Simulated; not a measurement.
## HgS under strain

Computed with DFT PBEsol, scalar-relativistic, plane waves, PAW. (420 eV cutoff, 12×12×8 k-mesh, Gaussian smearing of 0.10 eV, no spin polarisation)

Reference structure (relaxed):

```
Hg S
1.0
     4.15728    0.00000    0.00000
    -2.07864    3.60031    0.00000
     0.00000    0.00000    6.77869
Hg S
2 2
Direct
  0.66667 0.33333 0.49914
  0.33333 0.66667 0.99914
  0.66667 0.33333 0.87586
  0.33333 0.66667 0.37586
```

Deformation: biaxial strain in the a-b plane, with the length and tilt of c and the atoms relaxed, all within the symmetry that the strain leaves. Energies are extrapolated to zero smearing. Stress is positive in compression, on the Cartesian axes of the cell above.

Spin–orbit coupling is left out, which can shift energies with elements as heavy as these.

Strains computed: -6.0, -4.0, -2.0, +2.0, +4.0, +6.0 %.

Q: At which strain does the energy stand 22.8 meV/atom over the relaxed crystal with σxx = 3.48, σyy = 3.48, σzz = -0.01 GPa?

A: -4.0 %.

This wurtzite form isn't the usual stable structure of the compound.

Cost: 7 runs of about 14 core-minutes in all, on Arm Neoverse V1 (shared hosts).